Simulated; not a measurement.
Property card for Ti$_{4}$AlN$_{3}$

The calculation used DFT PBE, scalar-relativistic, plane waves, PAW.

Plane waves to 420 eV, a k mesh through Γ of 12×12×2 on the computed 16-atom cell and Gaussian smearing (0.10 eV); no spin polarisation.

The structure is relaxed at this level of theory with its symmetry kept. Whether it is the stable form of this composition wasn't checked.

```cif
data_structure
_symmetry_space_group_name_H-M 'P 1'
_symmetry_Int_Tables_number 1
_cell_length_a 2.9930
_cell_length_b 2.9930
_cell_length_c 23.4649
_cell_angle_alpha 90.000
_cell_angle_beta 90.000
_cell_angle_gamma 120.000
_cell_volume 182.04
loop_
_atom_site_label
_atom_site_type_symbol
_atom_site_fract_x
_atom_site_fract_y
_atom_site_fract_z
_atom_site_occupancy
Ti1 Ti 0.00000 0.00000 0.15419 1
Ti2 Ti 0.00000 0.00000 0.65419 1
Ti3 Ti 0.00000 0.00000 0.34581 1
Ti4 Ti 0.00000 0.00000 0.84581 1
Ti5 Ti 0.33333 0.66667 0.05383 1
Ti6 Ti 0.66667 0.33333 0.55383 1
Ti7 Ti 0.33333 0.66667 0.44617 1
Ti8 Ti 0.66667 0.33333 0.94617 1
Al1 Al 0.33333 0.66667 0.25000 1
Al2 Al 0.66667 0.33333 0.75000 1
N1 N 0.00000 0.00000 0.00000 1
N2 N 0.00000 0.00000 0.50000 1
N3 N 0.66667 0.33333 0.10553 1
N4 N 0.33333 0.66667 0.60553 1
N5 N 0.66667 0.33333 0.39447 1
N6 N 0.33333 0.66667 0.89447 1
```

```json
{
 "Space group": "P6_3/mmc (No. 194)",
 "Volume per atom": "76.8 bohr³",
 "Formation energy from the elements' standard states (uncorrected)": "-1.467 eV/atom",
 "Kohn–Sham band gap": "none (metal)",
 "Density of states at the Fermi level": "2.02 states/eV per cell",
 "Löwdin character within 0.5 eV of the Fermi level": "Ti 3d 86 %"
}
```

A ferromagnetic start lost its moments in a first run, so spin was left out; other magnetic orders weren't tried.

Cost: 1 run of about 2.8 core-minutes, on Intel Xeon Processor @ 2.70GHz (shared hosts).